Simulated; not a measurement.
Write an ASE script for the program that does the following.

```yaml
Task: projected density of states
Functional: CAM-B3LYP
Dispersion: D4
Potentials_or_basis: built-in PAW
Cutoff: 420 eV
Density_cutoff: 1680 eV
k_mesh: 5 × 5 × 5
Occupations: gaussian, width 0.1 eV
Spin: spin-orbit coupling, no magnetisation
Driver: chain
```

The structure of LuP lies in LuP.cif:

```cif
data_LuP
_cell_length_a 5.52371497
_cell_length_b 5.52371497
_cell_length_c 5.52371497
_cell_angle_alpha 90.00000000
_cell_angle_beta 90.00000000
_cell_angle_gamma 90.00000000
_space_group_name_H-M_alt 'Fm-3m'
_space_group_name_Hall '-F 4 2 3'
_space_group_IT_number 225
loop_
_space_group_symop_operation_xyz
'x,y,z'
'-x,-y,-z'
'-y,x,z'
'y,-x,-z'
'-x,-y,z'
'x,y,-z'
'y,-x,z'
'-y,x,-z'
'x,-y,-z'
'-x,y,z'
'-y,-x,-z'
'y,x,z'
'-x,y,-z'
'x,-y,z'
'y,x,-z'
'-y,-x,z'
'z,x,y'
'-z,-x,-y'
'z,-y,x'
'-z,y,-x'
'z,-x,-y'
'-z,x,y'
'z,y,-x'
'-z,-y,x'
'-z,x,-y'
'z,-x,y'
'-z,-y,-x'
'z,y,x'
'-z,-x,y'
'z,x,-y'
'-z,y,x'
'z,-y,-x'
'y,z,x'
'-y,-z,-x'
'x,z,-y'
'-x,-z,y'
'-y,z,-x'
'y,-z,x'
'-x,z,y'
'x,-z,-y'
'-y,-z,x'
'y,z,-x'
'-x,-z,-y'
'x,z,y'
'y,-z,-x'
'-y,z,x'
'x,-z,y'
'-x,z,-y'
'x,y+1/2,z+1/2'
'-x,-y+1/2,-z+1/2'
'-y,x+1/2,z+1/2'
'y,-x+1/2,-z+1/2'
'-x,-y+1/2,z+1/2'
'x,y+1/2,-z+1/2'
'y,-x+1/2,z+1/2'
'-y,x+1/2,-z+1/2'
'x,-y+1/2,-z+1/2'
'-x,y+1/2,z+1/2'
'-y,-x+1/2,-z+1/2'
'y,x+1/2,z+1/2'
'-x,y+1/2,-z+1/2'
'x,-y+1/2,z+1/2'
'y,x+1/2,-z+1/2'
'-y,-x+1/2,z+1/2'
'z,x+1/2,y+1/2'
'-z,-x+1/2,-y+1/2'
'z,-y+1/2,x+1/2'
'-z,y+1/2,-x+1/2'
'z,-x+1/2,-y+1/2'
'-z,x+1/2,y+1/2'
'z,y+1/2,-x+1/2'
'-z,-y+1/2,x+1/2'
'-z,x+1/2,-y+1/2'
'z,-x+1/2,y+1/2'
'-z,-y+1/2,-x+1/2'
'z,y+1/2,x+1/2'
'-z,-x+1/2,y+1/2'
'z,x+1/2,-y+1/2'
'-z,y+1/2,x+1/2'
'z,-y+1/2,-x+1/2'
'y,z+1/2,x+1/2'
'-y,-z+1/2,-x+1/2'
'x,z+1/2,-y+1/2'
'-x,-z+1/2,y+1/2'
'-y,z+1/2,-x+1/2'
'y,-z+1/2,x+1/2'
'-x,z+1/2,y+1/2'
'x,-z+1/2,-y+1/2'
'-y,-z+1/2,x+1/2'
'y,z+1/2,-x+1/2'
'-x,-z+1/2,-y+1/2'
'x,z+1/2,y+1/2'
'y,-z+1/2,-x+1/2'
'-y,z+1/2,x+1/2'
'x,-z+1/2,y+1/2'
'-x,z+1/2,-y+1/2'
'x+1/2,y,z+1/2'
'-x+1/2,-y,-z+1/2'
'-y+1/2,x,z+1/2'
'y+1/2,-x,-z+1/2'
'-x+1/2,-y,z+1/2'
'x+1/2,y,-z+1/2'
'y+1/2,-x,z+1/2'
'-y+1/2,x,-z+1/2'
'x+1/2,-y,-z+1/2'
'-x+1/2,y,z+1/2'
'-y+1/2,-x,-z+1/2'
'y+1/2,x,z+1/2'
'-x+1/2,y,-z+1/2'
'x+1/2,-y,z+1/2'
'y+1/2,x,-z+1/2'
'-y+1/2,-x,z+1/2'
'z+1/2,x,y+1/2'
'-z+1/2,-x,-y+1/2'
'z+1/2,-y,x+1/2'
'-z+1/2,y,-x+1/2'
'z+1/2,-x,-y+1/2'
'-z+1/2,x,y+1/2'
'z+1/2,y,-x+1/2'
'-z+1/2,-y,x+1/2'
'-z+1/2,x,-y+1/2'
'z+1/2,-x,y+1/2'
'-z+1/2,-y,-x+1/2'
'z+1/2,y,x+1/2'
'-z+1/2,-x,y+1/2'
'z+1/2,x,-y+1/2'
'-z+1/2,y,x+1/2'
'z+1/2,-y,-x+1/2'
'y+1/2,z,x+1/2'
'-y+1/2,-z,-x+1/2'
'x+1/2,z,-y+1/2'
'-x+1/2,-z,y+1/2'
'-y+1/2,z,-x+1/2'
'y+1/2,-z,x+1/2'
'-x+1/2,z,y+1/2'
'x+1/2,-z,-y+1/2'
'-y+1/2,-z,x+1/2'
'y+1/2,z,-x+1/2'
'-x+1/2,-z,-y+1/2'
'x+1/2,z,y+1/2'
'y+1/2,-z,-x+1/2'
'-y+1/2,z,x+1/2'
'x+1/2,-z,y+1/2'
'-x+1/2,z,-y+1/2'
'x+1/2,y+1/2,z'
'-x+1/2,-y+1/2,-z'
'-y+1/2,x+1/2,z'
'y+1/2,-x+1/2,-z'
'-x+1/2,-y+1/2,z'
'x+1/2,y+1/2,-z'
'y+1/2,-x+1/2,z'
'-y+1/2,x+1/2,-z'
'x+1/2,-y+1/2,-z'
'-x+1/2,y+1/2,z'
'-y+1/2,-x+1/2,-z'
'y+1/2,x+1/2,z'
'-x+1/2,y+1/2,-z'
'x+1/2,-y+1/2,z'
'y+1/2,x+1/2,-z'
'-y+1/2,-x+1/2,z'
'z+1/2,x+1/2,y'
'-z+1/2,-x+1/2,-y'
'z+1/2,-y+1/2,x'
'-z+1/2,y+1/2,-x'
'z+1/2,-x+1/2,-y'
'-z+1/2,x+1/2,y'
'z+1/2,y+1/2,-x'
'-z+1/2,-y+1/2,x'
'-z+1/2,x+1/2,-y'
'z+1/2,-x+1/2,y'
'-z+1/2,-y+1/2,-x'
'z+1/2,y+1/2,x'
'-z+1/2,-x+1/2,y'
'z+1/2,x+1/2,-y'
'-z+1/2,y+1/2,x'
'z+1/2,-y+1/2,-x'
'y+1/2,z+1/2,x'
'-y+1/2,-z+1/2,-x'
'x+1/2,z+1/2,-y'
'-x+1/2,-z+1/2,y'
'-y+1/2,z+1/2,-x'
'y+1/2,-z+1/2,x'
'-x+1/2,z+1/2,y'
'x+1/2,-z+1/2,-y'
'-y+1/2,-z+1/2,x'
'y+1/2,z+1/2,-x'
'-x+1/2,-z+1/2,-y'
'x+1/2,z+1/2,y'
'y+1/2,-z+1/2,-x'
'-y+1/2,z+1/2,x'
'x+1/2,-z+1/2,y'
'-x+1/2,z+1/2,-y'
loop_
_atom_site_label
_atom_site_type_symbol
_atom_site_symmetry_multiplicity
_atom_site_Wyckoff_symbol
_atom_site_fract_x
_atom_site_fract_y
_atom_site_fract_z
_atom_site_occupancy
Lu1 Lu 4 a 0.0000000000 0.0000000000 0.0000000000 1
P1 P 4 b 0.5000000000 0.0000000000 0.0000000000 1
```

The cell comes from a database or a generator and needn't be the stable form of this composition.

One way to write it, as run:

run.py

```python
import json

import ase.io
import numpy as np
import spglib

import dft as az

atoms = ase.io.read("LuP.cif")
cell, frac, numbers = spglib.find_primitive((atoms.cell[:], atoms.get_scaled_positions(), atoms.numbers), symprec=1e-5)
atoms = ase.Atoms(numbers, cell=cell, scaled_positions=frac, pbc=True)

calculation = (
    az.Crystal.from_ase(atoms)
    .calculation()
    .kpoints(5, 5, 5)
    .functional("cam_b3lyp", dispersion="d4")
    .pseudopotentials(kind="paw_fr")
    .spin("noncollinear", soc=True)
    .scf(extra_bands=6)
    .occupations(method="gaussian", width=0.1)
    .density_of_states(energy_step=0.05, projected=True)
    .forces()
    .stress()
    .band_table(publish=True)
)
outcome = calculation.run(threads=2, events_out="events.jsonl")

report = outcome.report
for line in open("events.jsonl"):
    event = json.loads(line)
    if event["event"] == "scf_iter":
        d = event["data"]
        print(f"SCF {d['iter']:3d}  HF = {d['harris_foulkes_ev']:.6f} eV  dr2 = {d['dr2_ev']:.2e} eV")
    elif event["event"] in ("relax_step", "md_step"):
        d = event["data"]
        print(f"{event['event']} {d['step']:3d}  E = {d['lagrangian_ev']:.6f} eV")
np.set_printoptions(precision=5, suppress=True, linewidth=110)
print("converged:", report["converged"], "after", report["n_iterations"], "iterations")
print(f"free energy {report['free_energy_ev']:.6f} eV, Fermi level {report['fermi_energy_ev']:.4f} eV")
for key in ("band_edges_ev", "magnetization_mub", "site_moments_mub", "site_moments_nc_mub", "forces_ev_ang",
                "stress_gpa"):
    if report.get(key) is not None:
        print(key, np.array(report[key]), sep="\n")
```

Potentials or basis: built-in PAW.

Command:

```console
$ python run.py
```

Results of the run:

| Item | Value |
| --- | --- |
| Pressure | 0.7 GPa |
| Band gap on the k mesh | 1.74 eV, indirect (least direct gap 3.39 eV) |

Caveat: the potentials were made for another functional, which shifts forces and pressure; odd divisions of the mesh miss points on the zone boundary, where band edges often lie, so the gap on the mesh can be too wide; the thresholds are loose for stress.

Wall time 6.7 min on 2 threads of Arm Neoverse N1, on a shared host, peak memory 1.5 GiB.
